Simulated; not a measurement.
**A run on GeSe2 that went wrong**

Intended: GeSe2, PBE, plane waves and PAW. The input:

```yaml
crystal:
  lattice:
    - [-1.5707640509, 1.5707640509, 2.5324580405]
    - [1.5707640509, -1.5707640509, 2.5324580405]
    - [1.5707640509, 1.5707640509, -2.5324580405]
  atoms:
    - { symbol: Ge, position: [0.75, 0.25, 0.5] }
    - { symbol: Ge, position: [0.0, 0.0, 0.0] }
    - { symbol: Se, position: [0.63704322, 0.625, 0.51204322] }
    - { symbol: Se, position: [0.375, 0.88704322, 0.01204322] }
    - { symbol: Se, position: [0.875, 0.36295678, 0.98795678] }
    - { symbol: Se, position: [0.11295678, 0.125, 0.48795678] }
basis:
  ecutwfc: 420
kpoints:
  mp_grid: { grid: [6, 6, 6] }
hamiltonian:
  xc: pbe
scf:
  occupations: { method: gaussian, width: 0.1 }
  max_iter: 76
output:
  forces: true
  stress: true
  eigenvalues: true
```

Command:

```bash
dft run input.yaml --threads 1 --pin off --max-ram 2560MiB --backend cpu --events-out ev --progress --plain --runs-dir out
```

From the log (HF is the Harris–Foulkes energy, dr2 the density residual in eV):

```text
Pseudopotential: Ge, paw, valence charge 14, recommended cutoff 420 eV (normal)
Pseudopotential: Se, paw, valence charge 16, recommended cutoff 420 eV (normal)
Crystal: 6 atoms, lattice volume = 24.993 Å³
Basis set: ecut = 420 eV, 501 PW (Γ), exchange–correlation on 48×48×48 points (8 copies of the dense FFT grid, shifted against one another)
Bands: 56, of which v1, the nominal top of the filled ones, is band 46 counted from 1 (45 counted from 0)
Symmetry: 8 space group operations
Space group: I-42d (ITA 122), of the structure as read, at distance tolerance 2.9e-5 Å
k-points: 30 of 216 (time reversal used)
Initial density: superposition of atomic densities, corrected by the library's trained network
SCF iter   1: HF=-30668.614458 eV  Δρ=2.69e0  dr2=1.91e3
SCF iter   2: HF=-30051.605069 eV  Δρ=1.08e0  dr2=1.42e2
SCF iter   3: HF=-30005.482095 eV  Δρ=4.45e-1  dr2=1.68e1
SCF iter   4: HF=-30004.792323 eV  Δρ=1.70e-1  dr2=2.36e0
   ...
SCF iter   8: HF=-30005.443420 eV  Δρ=2.09e-4  dr2=4.75e-6
SCF iter   9: HF=-30005.443412 eV  Δρ=9.42e-5  dr2=9.41e-7
SCF iter  10: F=-30005.443411 eV  HF=-30005.443411 eV  Δρ=8.40e-6  dr2=5.61e-9
SCF 1 converged in 10 iterations: F = -30005.443411 eV  dr2 = 5.61e-9
SCF converged after 10 iterations
Free energy (F): -30005.443411 eV
E sigma→0 (E₀):  -30005.438962 eV
Entropy (-TS):   -0.008899 eV (-1.483 meV/atom)
Fermi energy:    67.345316 eV
--- Forces (eV/Å), atoms counted from 1 ---
  atom   1  Ge    -0.00000000     0.00000000     0.00000000
  atom   2  Ge    -0.00000000    -0.00000000     0.00000000
  atom   3  Se     0.00000000  -200.14375362     0.00000000
  atom   4  Se  -200.14375362     0.00000000     0.00000000
  atom   5  Se   200.14375362     0.00000000     0.00000000
  atom   6  Se     0.00000000   200.14375362     0.00000000
--- Stress (GPa, compression-positive) ---
     5538.198932       0.000000       0.000000
        0.000000    5538.198932      -0.000000
        0.000000      -0.000000    4415.481704
  P = ⅓ Tr σ = 5163.9599 GPa (51639.599 kbar)
```

**Question.** Which fault does the input hold?
A. A Hubbard U on a shell that the atom lacks
B. A charge on a gapped cell under fixed occupations
C. Spin-orbit coupling without non-collinear spin
D. Lattice vectors converted from bohr twice
E. An atom listed twice

**Answer.** D. Every length is 0.529 of its true value, so the cell is crushed to 15 % of its volume. The cure is the vectors in angstrom.

The change to the input (which also takes the smearing and iteration limit of the reference run):

```diff
 crystal:
   lattice:
-    - [-1.5707640509, 1.5707640509, 2.5324580405]
-    - [1.5707640509, -1.5707640509, 2.5324580405]
-    - [1.5707640509, 1.5707640509, -2.5324580405]
+    - [-2.9683150457, 2.9683150457, 4.7856540259]
+    - [2.9683150457, -2.9683150457, 4.7856540259]
+    - [2.9683150457, 2.9683150457, -4.7856540259]
 scf:
-  occupations: { method: gaussian, width: 0.1 }
-  max_iter: 76
+  occupations: { method: gaussian, width: 0.02 }
```

Result of the mended run: a gap on the mesh of 1.66 eV, a largest force of 0.293 eV/Å. The faulty run's energy lay 77.06 eV per atom higher.

The mended run took 29 s on 1 thread of Arm Neoverse V2, with other jobs on the host, peak memory 0.5 GiB.

This form isn't the usual stable structure of the compound.